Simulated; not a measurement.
# InP (P6_3mc): further runs

Aim: see how the results for InP move with the level of theory and the settings. Levels: LDA, PBE, PBEsol. Tasks: band structure, Born charges, elastic constants.

Program: an electronic-structure code. These are calculated values, not measurements. Logs are shortened: lines on timing, memory, paths and dates and some standing lists are left out, and cuts for length are marked.

**1. The crystal as given**

Symmetry: P6_3mc, No. 186, hexagonal system. Conventional cell: a = 4.168 Å, b = 4.168 Å, c = 6.840 Å, α = 90.00°, β = 90.00°, γ = 120.00°. Around In (site symmetry 3m) lie 4 P at 2.55 to 2.56 Å. P (site symmetry 3m) has 4 In at 2.55 to 2.56 Å as nearest neighbours.

Measurements of this composition are mostly on another form, of space group No. 216.

**2. Band structure, LDA**

File input.yaml:

```yaml
crystal:
  lattice:
    - [4.1681106533, 0.0, 0.0]
    - [-2.0840553266, 3.6096897115, 0.0]
    - [0.0, 0.0, 6.83999007]
  atoms:
    - { symbol: In, position: [0.3333333333, 0.6666666667, 0.00019625] }
    - { symbol: In, position: [0.6666666667, 0.3333333333, 0.50019625] }
    - { symbol: P, position: [0.3333333333, 0.6666666667, 0.37480475] }
    - { symbol: P, position: [0.6666666667, 0.3333333333, 0.87480475] }
hamiltonian:
  xc: lda
  pseudopotentials: { kind: paw }
kpoints:
  mp_grid: { grid: [7, 7, 4] }
  band_path:
    path:
      - [[0.0, 0.0, 0.0], [0.5, 0.0, 0.0], [0.3333333333, 0.3333333333, 0.0], [0.0, 0.0, 0.0], [0.0, 0.0, 0.5], [0.5, 0.0, 0.5], [0.3333333333, 0.3333333333, 0.5], [0.0, 0.0, 0.5]]
      - [[0.5, 0.0, 0.5], [0.5, 0.0, 0.0]]
      - [[0.3333333333, 0.3333333333, 0.0], [0.3333333333, 0.3333333333, 0.5]]
    npoints: 14
scf:
  occupations: { method: fermi_dirac, width: 0.05 }
  n_extra_bands: 10
output:
  forces: true
  stress: true
  eigenvalues: true
  fatbands: true
```

Potentials or basis: built-in PAW.

The run is started by

```
$ dft run input.yaml --threads 2 --pin off --max-ram 5120MiB --backend cpu --events-out ev --progress --plain --runs-dir out
```

The log of the run:

```text
Warning: RAYON_NUM_THREADS=2 ignored (pool sized by the plan → 2); use --threads N
scf.n_extra_bands = 10 over 18 filled bands (N_el = 36.0): the run solves 28 bands
Engine: dft, aarch64-unknown-linux-gnu
Pseudopotentials: kind: paw
Pseudopotential: In, paw, valence charge 13, recommended cutoff 420 eV (normal), In.paw
Pseudopotential: P, paw, valence charge 5, recommended cutoff 420 eV (normal), P.paw
Functional definition: SPW92
  exchange = slater_x
  correlation = pw_c
Crystal: 4 atoms, lattice volume = 102.912 Å³
Basis set: ecut = 420 eV, 1985 PW (Γ)
Bands: 28, of which v1, the nominal top of the filled ones, is band 18 counted from 1 (17 counted from 0)
Symmetry: 12 space group operations
Space group: P63mc (ITA 186), of the structure as read, at distance tolerance 4.7e-5 Å
k-points: 24 of 196 (time reversal used)
Non-local potential: In, projectors of the file, l = 0: 2, l = 1: 2, l = 2: 2, l = 3: 2
Non-local potential: P, projectors of the file, l = 0: 2, l = 1: 2, l = 2: 2
PAW form: soft (Blöchl's): semilocal exchange-correlation on the pseudo side does not see the compensation charge
PAW frozen core: In, regenerated for the run's functional, and the local potential with it (the file was generated under x = pbe(κ = 0.804, μ = 0.2195149727645171), c = pbe(β = 0.06672455060314922))
PAW frozen core: P, regenerated for the run's functional, and the local potential with it (the file was generated under x = pbe(κ = 0.804, μ = 0.2195149727645171), c = pbe(β = 0.06672455060314922))
PAW one-centre angular grid: In, 590 points (default); XC on 64 Gauss nodes
PAW one-centre angular grid: P, 110 points (default); XC on 64 Gauss nodes
Initial density: superposition of atomic densities (neutral atoms: chi_scale 0, normalization atom), corrected by the library's trained network
Initial wavefunctions: pseudopotential atomic-orbital guess
Functional: x = slater, c = lda
SCF iter   1: F=—  HF=-12367.068164 eV  |F-HF|=—  |Δ(HF+E_count)|=         —  Δρ=8.10e-3  dr2=7.08e-2  ethr=1.77e-3  ⟨swp⟩=7.2  Hψ=3830  notcnv=0  defer=14
preconditioner: auto → Resta (q_TF=auto, 2.290 Å⁻¹)  ε∞=3.1  [insulator: Δε(μ)=0.360 eV  Ē_g=15.243 eV  σ=0.050 eV  W_gap=0.94  n_scr=22 (ndim 8)  ℏωp=22.0 eV  f_vac=0.034  D(μ)=0.02/eV (n_scr^D=0)  ε∞_Penn≈3.1]
SCF iter   2: F=—  HF=-12367.046884 eV  |F-HF|=—  |Δ(HF+E_count)|=   2.13e-2  Δρ=3.44e-3  dr2=1.12e-2  ethr=1.97e-4  ⟨swp⟩=2.0  Hψ=1111  notcnv=0  defer=71
SCF iter   3: F=—  HF=-12367.043644 eV  |F-HF|=—  |Δ(HF+E_count)|=   3.24e-3  Δρ=6.18e-4  dr2=3.86e-4  ethr=3.12e-5  ⟨swp⟩=2.7  Hψ=1063  notcnv=0  defer=71
SCF iter   4: F=—  HF=-12367.043624 eV  |F-HF|=—  |Δ(HF+E_count)|=   1.95e-5  Δρ=2.10e-4  dr2=5.04e-5  ethr=1.07e-6  ⟨swp⟩=2.1  Hψ=1015  notcnv=0  defer=71
SCF iter   5: F=—  HF=-12367.043611 eV  |F-HF|=—  |Δ(HF+E_count)|=   1.34e-5  Δρ=4.23e-5  dr2=3.38e-6  ethr=1.40e-7  ⟨swp⟩=2.1  Hψ=1078  notcnv=0  defer=71
SCF iter   6: F=—  HF=-12367.043612 eV  |F-HF|=—  |Δ(HF+E_count)|=   1.10e-6  Δρ=1.26e-5  dr2=1.27e-7  ethr=9.40e-9  ⟨swp⟩=2.9  Hψ=1111  notcnv=0  defer=71
SCF iter   7: F=-12367.043612 eV  HF=-12367.043612 eV  |F-HF|=8.00e-10  |Δ(HF+E_count)|=   7.49e-9  Δρ=1.80e-6  dr2=3.30e-9  ethr=2.78e-10  ⟨swp⟩=11.0  Hψ=3040  notcnv=0
SCF 1 converged in 7 iterations: F = -12367.043612 eV  dr2 = 3.30e-9
NSCF: frozen V_eff on 129 k-points
SCF converged after 7 iterations
Free energy (F): -12367.043612 eV
Harris-Foulkes:  -12367.043612 eV  (|F-HF|=8.00e-10)
Internal energy: -12367.043487 eV  (E = F + TS)
E sigma→0 (E₀):  -12367.043550 eV
Entropy (-TS):   -0.000125 eV (-0.031 meV/atom)
Fermi energy:    6.742246 eV
--- Per-component energies (eV) ---
  E_band       = -121.960986
  E_kinetic    = 627.371108
  E_local      = -2837.123609  (includes V_loc(G=0)·N_el)
  E_nonlocal   = 811.248068
  E_hartree    = 1112.394659
  E_xc         = -547.930036
  E_vxc        = -322.161069  (∫ρ·V_xc dr)
  E_paw        = -9112.716554  (= ΣΔE_a)
  E_vpaw       = -626.086482  (= ΣTr[D̂ρ^β])
  E_aug_tail   = 0.000058  (compensation charges beyond the density's cutoff)
  E_ewald      = -2421.090957
  E_core_change = 0.803776  (= ΣΔE_core)
  E_smearing   = -0.000125  (= −TS)
  E_closure    = -0.000000  (closes the sum)
  Σ components = -12367.043612   (vs F -12367.043612, Δ=0.00e0)
--- Forces (eV/Å), atoms counted from 1 ---
  atom   1  In    -0.00000000    -0.00000000    -0.00484129
  atom   2  In     0.00000000     0.00000000    -0.00484129
  atom   3  P      0.00000000    -0.00000000     0.00484037
  atom   4  P     -0.00000000     0.00000000     0.00484037
  max |Σ_I F_I| component: 1.84e-6 eV/Å
--- Stress (GPa, compression-positive) ---
       -2.619625      -0.000000      -0.000000
       -0.000000      -2.619625      -0.000000
        0.000000       0.000000      -2.594830
  P = ⅓ Tr σ = -2.6114 GPa (-26.114 kbar)
--- Band table (eV; the first three rows and the last of 24) ---
  k-point 0: bands = ["-7.7774", "-7.6654", "-7.6586", "-7.6586", "-7.6375", "-7.6375", "-7.5367", "-7.5367", "-7.5044", "-7.5044", "-4.9504", "-3.2628", "0.7369", "5.4879", "5.4879", "6.4018", "6.5108", "6.5108", "6.9309", "7.5151", "10.3284", "10.3284", "10.6211", "11.8427", "11.8427", "13.9131", "14.2031", "14.2031"]
  k-point 1: bands = ["-7.7614", "-7.6822", "-7.6563", "-7.6563", "-7.6413", "-7.6413", "-7.5313", "-7.5313", "-7.5084", "-7.5084", "-4.7777", "-3.6373", "1.4197", "4.8023", "5.6141", "5.6141", "6.3304", "6.3304", "7.6747", "8.0802", "10.4860", "10.4910", "10.4910", "11.5189", "11.5189", "13.0736", "14.4697", "14.6823"]
  k-point 2: bands = ["-7.7222", "-7.7222", "-7.6495", "-7.6495", "-7.6495", "-7.6495", "-7.5191", "-7.5191", "-7.5191", "-7.5191", "-4.2920", "-4.2920", "2.9622", "2.9622", "5.9463", "5.9463", "5.9463", "5.9463", "8.0847", "8.0847", "10.9361", "10.9361", "10.9361", "10.9361", "11.5020", "11.5020", "15.1202", "15.1202"]
  k-point 23: bands = ["-7.7972", "-7.7972", "-7.6088", "-7.6088", "-7.6018", "-7.6018", "-7.5303", "-7.5303", "-7.5165", "-7.5165", "-2.8248", "-2.8248", "0.8590", "0.8590", "3.4456", "3.4456", "5.0100", "5.0100", "8.8915", "8.8915", "11.0558", "11.0558", "11.7612", "11.7612", "13.1164", "13.1164", "15.1144", "15.1144"]
```

bands.tsv:

```text
# k_distance	band_0	band_1	band_2	band_3	band_4	band_5	band_6	band_7	band_8	band_9	band_10	band_11	band_12	band_13	band_14	band_15	band_16	band_17	band_18	band_19	band_20	band_21	band_22	band_23	band_24	band_25	band_26	band_27
[... 148 lines left out ...]
6.100615	-14.540298	-14.540298	-14.352399	-14.346799	-14.343572	-14.343572	-14.269658	-14.266347	-14.264399	-14.264399	-9.483887	-9.483887	-5.957476	-5.957476	-3.546071	-3.379912	-1.695706	-1.695706	2.154352	2.154352	4.059408	4.514918	5.191066	5.191066	7.200460	7.238200	7.238200	7.255888
6.133422	-14.540263	-14.540263	-14.349507	-14.349507	-14.343672	-14.343672	-14.268100	-14.268100	-14.264306	-14.264306	-9.483403	-9.483403	-5.961768	-5.961768	-3.464545	-3.464545	-1.679517	-1.679517	2.131658	2.131658	4.286922	4.286922	5.190575	5.190575	7.222550	7.222550	7.236419	7.236419
```

Run time: 20 s. Hardware: 2 threads of Arm Neoverse V1, shared host; peak memory 0.42 GiB.

What came out:

```yaml
Free_energy: -12367.0436 eV
Pressure: -2.6 GPa
Largest_force: 0.005 eV/Å
Band_gap_on_the_k_mesh: 0.42 eV, direct
Band_gap_along_the_path: 0.42 eV, direct
```

Forces in eV/Å, atoms in the order of the input:
```
In   0.000  0.000 -0.005
In   0.000  0.000 -0.005
P    0.000  0.000  0.005
P    0.000  0.000  0.005
```

Levels at the corners of the path, in eV from the valence-band top:
| point | band 16 | band 17 | band 18 | band 19 | band 20 | band 21 |
| --- | --- | --- | --- | --- | --- | --- |
| Γ | -0.11 | 0.00 | 0.00 | 0.42 | 1.00 | 3.82 |
| M | -2.31 | -1.96 | -1.00 | 1.69 | 2.35 | 3.55 |
| K | -2.54 | -2.54 | -2.31 | 2.47 | 4.11 | 4.11 |
| Γ | -0.11 | 0.00 | 0.00 | 0.42 | 1.00 | 3.82 |
| A | -0.56 | -0.56 | -0.56 | 1.57 | 1.57 | 4.43 |
| L | -1.81 | -1.75 | -1.75 | 1.58 | 1.58 | 3.18 |
| H | -3.23 | -1.45 | -1.45 | 2.36 | 2.36 | 4.52 |
| A | -0.56 | -0.56 | -0.56 | 1.57 | 1.57 | 4.43 |
| L | -1.81 | -1.75 | -1.75 | 1.58 | 1.58 | 3.18 |
| M | -2.31 | -1.96 | -1.00 | 1.69 | 2.35 | 3.55 |
| K | -2.54 | -2.54 | -2.31 | 2.47 | 4.11 | 4.11 |
| H | -3.23 | -1.45 | -1.45 | 2.36 | 2.36 | 4.52 |

Caveat: spin-orbit coupling is left out, which moves the levels of the heavy elements; the PAW data sets come from PBE, with cores solved anew for the run's functional, which leaves a small shift of forces and pressure. Expect the measured gap to be larger: semilocal functionals such as LDA lack the derivative discontinuity.

**3. Band structure, PBE**

Edit input.yaml of step 2 so:

```diff
@@ -11,3 +11,3 @@
 hamiltonian:
-  xc: lda
+  xc: pbe
   pseudopotentials: { kind: paw }
@@ -28,2 +28,6 @@
   eigenvalues: true
-  fatbands: true
+  fatbands: false
+  write_density: true
+  write_potential: true
+  elf: true
+  volumetric_format: npy
```

Potentials or basis: built-in PAW.

The run is started by

```
$ dft run input.yaml --threads 2 --pin off --max-ram 5120MiB --backend cpu --events-out ev --progress --plain --runs-dir out
```

It took 13 s on 2 threads of Arm Neoverse V1, shared host; peak memory 0.46 GiB.

Results (log left out):

| Item | Value |
| --- | --- |
| Free energy | -12707.9749 eV |
| Pressure | 1.7 GPa |
| Band gap on the k mesh | 0.66 eV, direct |
| Band gap along the path | 0.66 eV, direct |

Levels at the corners of the path, in eV from the valence-band top:
| point | band 14 | band 15 | band 16 | band 17 | band 18 | band 19 | band 20 | band 21 | band 22 | band 23 |
| --- | --- | --- | --- | --- | --- | --- | --- | --- | --- | --- |
| Γ | -1.00 | -1.00 | -0.10 | 0.00 | 0.00 | 0.66 | 1.20 | 3.96 | 3.96 | 4.25 |
| M | -4.84 | -3.41 | -2.28 | -1.91 | -0.98 | 1.86 | 2.51 | 3.67 | 4.77 | 5.55 |
| K | -5.20 | -3.80 | -2.49 | -2.49 | -2.26 | 2.63 | 4.23 | 4.23 | 6.24 | 6.24 |
| Γ | -1.00 | -1.00 | -0.10 | 0.00 | 0.00 | 0.66 | 1.20 | 3.96 | 3.96 | 4.25 |
| A | -3.46 | -0.55 | -0.55 | -0.55 | -0.55 | 1.77 | 1.77 | 4.54 | 4.54 | 4.54 |
| L | -5.63 | -1.77 | -1.77 | -1.72 | -1.72 | 1.77 | 1.77 | 3.31 | 3.31 | 6.56 |
| H | -5.60 | -3.17 | -3.17 | -1.42 | -1.42 | 2.52 | 2.52 | 4.67 | 4.67 | 5.55 |
| A | -3.46 | -0.55 | -0.55 | -0.55 | -0.55 | 1.77 | 1.77 | 4.54 | 4.54 | 4.54 |
| L | -5.63 | -1.77 | -1.77 | -1.72 | -1.72 | 1.77 | 1.77 | 3.31 | 3.31 | 6.56 |
| M | -4.84 | -3.41 | -2.28 | -1.91 | -0.98 | 1.86 | 2.51 | 3.67 | 4.77 | 5.55 |
| K | -5.20 | -3.80 | -2.49 | -2.49 | -2.26 | 2.63 | 4.23 | 4.23 | 6.24 | 6.24 |
| H | -5.60 | -3.17 | -3.17 | -1.42 | -1.42 | 2.52 | 2.52 | 4.67 | 4.67 | 5.55 |

Caveat: spin-orbit coupling is left out, which moves the levels of the heavy elements.

[end of part 1 of 2]
